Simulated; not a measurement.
**LaSc₃B₄O₁₂: a run for the field gradients**

```yaml
crystal:
  lattice:
    - [4.9166782544, 2.8386455137, 2.6444834163]
    - [-4.9166782544, 2.8386455137, 2.6444834163]
    - [0.0, -5.6772910274, 2.6444834163]
  atoms:
    - { symbol: La, position: [0.5, 0.5, 0.5] }
    - { symbol: Sc, position: [0.0487462, 0.5, 0.9512538] }
    - { symbol: Sc, position: [0.5, 0.9512538, 0.0487462] }
    - { symbol: Sc, position: [0.9512538, 0.0487462, 0.5] }
    - { symbol: B, position: [0.0, 0.0, 0.0] }
    - { symbol: B, position: [0.44926993, 0.0, 0.55073007] }
    - { symbol: B, position: [0.0, 0.55073007, 0.44926993] }
    - { symbol: B, position: [0.55073007, 0.44926993, 0.0] }
    - { symbol: O, position: [0.85979382, 0.0, 0.14020618] }
    - { symbol: O, position: [0.41066274, 0.58933726, 0.0] }
    - { symbol: O, position: [0.0, 0.41066274, 0.58933726] }
    - { symbol: O, position: [0.58933726, 0.0, 0.41066274] }
    - { symbol: O, position: [0.53074396, 0.29744708, 0.12551486] }
    - { symbol: O, position: [0.12551486, 0.53074396, 0.29744708] }
    - { symbol: O, position: [0.29744708, 0.12551486, 0.53074396] }
    - { symbol: O, position: [0.70255292, 0.46925604, 0.87448514] }
    - { symbol: O, position: [0.87448514, 0.70255292, 0.46925604] }
    - { symbol: O, position: [0.46925604, 0.87448514, 0.70255292] }
    - { symbol: O, position: [0.14020618, 0.85979382, 0.0] }
    - { symbol: O, position: [0.0, 0.14020618, 0.85979382] }
kpoints:
  mp_grid: { grid: [4, 4, 4] }
scf:
  occupations: { method: fermi_dirac, width: 0.3 }
  n_extra_bands: 0
  max_iter: 60
hamiltonian:
  xc: pbe
  pseudopotentials: { kind: paw }
output:
  forces: true
  stress: true
  populations: true
  efg:
    quadrupole_moments_barn: { La: 0.206, Sc: -0.22, B: 0.04059, O: -0.02558 }
    contact_densities: true
```

```sh
dft run input.yaml --threads 1 --pin off --max-ram 2560MiB --backend cpu --events-out ev --progress --plain --runs-dir out
```

Problem. Does this calculation finish, and if not, why?

Solution. The program refused the input. The input holds no extra empty bands under a smearing of 0.3 eV. The program says:

```
Error: inconsistent input (scf.n_extra_bands, scf.occupations.method): n_bands = 64 leaves no empty band above the 64 bands per channel that the deck's 128 electrons occupy, and the occupations search for the Fermi level (a smearing at a finite width, or tetrahedra): a level found among occupied bands alone can fill a metal as an insulator; raise scf.n_extra_bands until at least 65 bands are solved (omitted, it auto-derives to 90) (see scf.n_extra_bands in the input reference)
```

Against a sound input the change was `scf.n_extra_bands`: not typed → 0; `scf.occupations`: {method: fermi_dirac, width: 0.02} → {method: fermi_dirac, width: 0.3}; `scf.max_iter`: not typed → 60.

With the sound settings the run converges and gives V_zz (10²¹ V/m²) La -7.09 (η 0.00), Sc -1.57 (η 0.16), B5 2.68 (η 0.00), B6 2.61 (η 0.07), O9 -6.26 (η 0.83), O10 -5.13 (η 0.97), among others; a site carries the number of its first atom in the input. At this cell the principal stresses reach 5 GPa in size with PBE, which can matter for small gradients. The largest force is 0.3 eV/Å, so the atoms aren't at the calculated equilibrium and relaxing them would move these values. Without spin–orbit coupling (the program notes it for La) the gradients can shift by some per cent, and by up to a factor of two, as the program warns.
